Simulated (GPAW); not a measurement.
Crystal: WC (Qusongite).

```
CELL_PARAMETERS angstrom
2.90650 0.00000 0.00000
-1.45325 2.51710 0.00000
0.00000 0.00000 2.83660
ATOMIC_POSITIONS crystal
W 0.00000 0.00000 0.00000
C 0.66667 0.33333 0.50000
```

```yaml
Program: GPAW 26.7.0
Task: relaxation of cell and atoms
Functional: PBE
Potentials_or_basis: GPAW PAW data sets (gpaw-data 1.2.1)
Cutoff: 800 eV
Basis: pw
k_mesh: 10 × 10 × 9
Occupations: fermi-dirac, width 0.05 eV
Spin: no spin polarisation
```

At the start: pressure 5.4 GPa; volume 10.38 Å³/atom.

Task: Where does the relaxation end?

Result: Over 5 steps the energy falls by 2.6 meV/atom and the volume is 10.52 Å³/atom (+1.4 %); space group P-6m2 (No. 187, to 0.05 Å).

The path:
| step | energy change (eV) | largest force (eV/Å) | pressure (GPa) | volume (Å³) |
| --- | --- | --- | --- | --- |
| 1 | 0.0000 | 0.0000 | 5.37 | 20.75 |
| 2 | -0.0040 | 0.0000 | 2.35 | 20.91 |
| 3 | -0.0051 | 0.0000 | 0.02 | 21.03 |
| 4 | -0.0052 | 0.0000 | -0.04 | 21.04 |
| 5 | -0.0052 | 0.0000 | -0.02 | 21.04 |

Final structure:
```xyz
2
Lattice="2.9218 0.0000 0.0000 -1.4609 2.5303 0.0000 0.0000 0.0000 2.8456" Properties=species:S:1:pos:R:3 pbc="T T T"
W     0.0000    0.0000    0.0000
C     1.4609    0.8434    1.4228
```

Caveat: the real-space grid changes only in steps as the cell moves.

Cost: the PBE cell relaxation behind this (2 atoms in its input) needed 64 s of wall time on one thread of Arm Neoverse V2. The host was shared with other jobs.
